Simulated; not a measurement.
Method: DFT PBE, scalar-relativistic, plane waves, PAW. Settings: cutoff 420 eV, Γ-centred meshes spaced at most about 0.3 Å⁻¹, and about 0.25 Å⁻¹ or finer for metals (2π included), Gaussian smearing. No spin polarisation.

Temperature and zero-point effects are left out.

Task: Order these relaxed structures of NbRu3C by energy, lowest first, with the energy over the lowest of them.
1.

```
CELL_PARAMETERS angstrom
5.39613 0.00000 0.00000
-2.69806 4.67319 0.00000
0.00000 0.00000 2.77164
ATOMIC_POSITIONS crystal
Nb 0.66667 0.33333 0.50000
Ru 0.16412 0.83588 0.50000
Ru 0.16412 0.32824 0.50000
Ru 0.67176 0.83588 0.50000
C 0.33333 0.66667 0.00000
```

2.

```
CELL_PARAMETERS angstrom
4.04915 0.00000 0.00000
0.00000 4.04915 0.00000
0.00000 0.00000 4.04915
ATOMIC_POSITIONS crystal
Nb 0.00000 0.00000 0.00000
Ru 0.00000 0.50000 0.50000
Ru 0.50000 0.00000 0.50000
Ru 0.50000 0.50000 0.00000
C 0.50000 0.50000 0.50000
```

Result: 2 (0 meV/atom), 1 (529 meV/atom). Forms: cell 2 antiperovskite type, Pm-3m; cell 1 P-6m2. Counting Nb or Ru atoms around C (for each partner element, those within 1.25 times its shortest distance or 1.15 times the sum of covalent radii, where it is the nearest in units of that sum or under 1.3): cell 2 has C 6; cell 1 has C 6. Origin: cell 1, invented; cell 2, reached from a Materials Project cell, among other starts.

Cells relaxed within their symmetry can be saddle points. Some candidate types were left out of the draw beforehand, so a known form may be missing.
